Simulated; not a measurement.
## CsCaF3: course of a relaxation

Computed with DFT PBEsol, scalar-relativistic, plane waves, PAW. Run with 420 eV cutoff, 6×6×6 k-mesh, Gaussian smearing of 0.02 eV, no spin polarisation.

What was changed: relaxed at -2 GPa.

Command:

```bash
dft run input.yaml --threads 1 --pin off --max-ram 2560MiB --backend cpu --events-out ev --progress --plain --runs-dir out
```

Input:

```yaml
crystal:
  lattice:
    - [4.5225382184, 0.0, 0.0]
    - [0.0, 4.5225382184, 0.0]
    - [0.0, 0.0, 4.5225382184]
  atoms:
    - { symbol: Cs, position: [0.0, 0.0, 0.0] }
    - { symbol: Ca, position: [0.5, 0.5, 0.5] }
    - { symbol: F, position: [0.0, 0.5, 0.5] }
    - { symbol: F, position: [0.5, 0.0, 0.5] }
    - { symbol: F, position: [0.5, 0.5, 0.0] }
basis:
  ecutwfc: 420
kpoints:
  mp_grid: { grid: [6, 6, 6] }
hamiltonian:
  xc: pbesol
scf:
  occupations: { method: gaussian, width: 0.02 }
output:
  forces: true
  stress: true
  eigenvalues: true
relax:
  adjacent_minimum: "off"
  f_tol: 0.008
  max_steps: 50
  cell: { stress_tol: 0.08, p_target: -2.0 }
```

F is the free energy. Steps run on the plane waves of an earlier cell, but the last one, and at times one on the way, on a freshly chosen basis, so a repeated geometry can differ a little in energy. The relaxation lowers the enthalpy F + PV at the target pressure, so F itself can rise.

Steps:

```csv
step,F − F(1) (eV),largest force component (eV/Å),V (Å³/atom),P (GPa)
1,0.0000,0.000,18.500,-0.98
2,0.0187,0.000,18.825,-1.89
3,0.0218,0.000,18.867,-2.00
4,0.0165,0.000,18.867,-1.89
5,0.0196,0.000,18.910,-1.99
6,0.0190,0.000,18.910,-1.98
```

Relaxed structure:

```xyz
5
Lattice="4.5557 0.0000 0.0000 0.0000 4.5557 0.0000 0.0000 0.0000 4.5557" Properties=species:S:1:pos:R:3 pbc="T T T"
Cs    0.0000    0.0000    0.0000
Ca    2.2778    2.2778    2.2778
F     0.0000    2.2778    2.2778
F     2.2778    0.0000    2.2778
F     2.2778    2.2778    0.0000
```

It takes space group Pm-3m (No. 221, cubic). Conventional cell: a = 4.556 Å, b = 4.556 Å, c = 4.556 Å, α = 90.00°, β = 90.00°, γ = 90.00°. Cs (site symmetry m-3m) is surrounded by 12 F at 3.22 Å. Ca (site symmetry m-3m) is surrounded by 6 F at 2.28 Å. F (site symmetry 4/mmm) is surrounded by 2 Ca at 2.28 Å.

The run converged. The run took 13 s on 1 thread of Intel(R) Xeon(R) 6975P-C (Granite Rapids) (shared host), peak memory 0.43 GiB.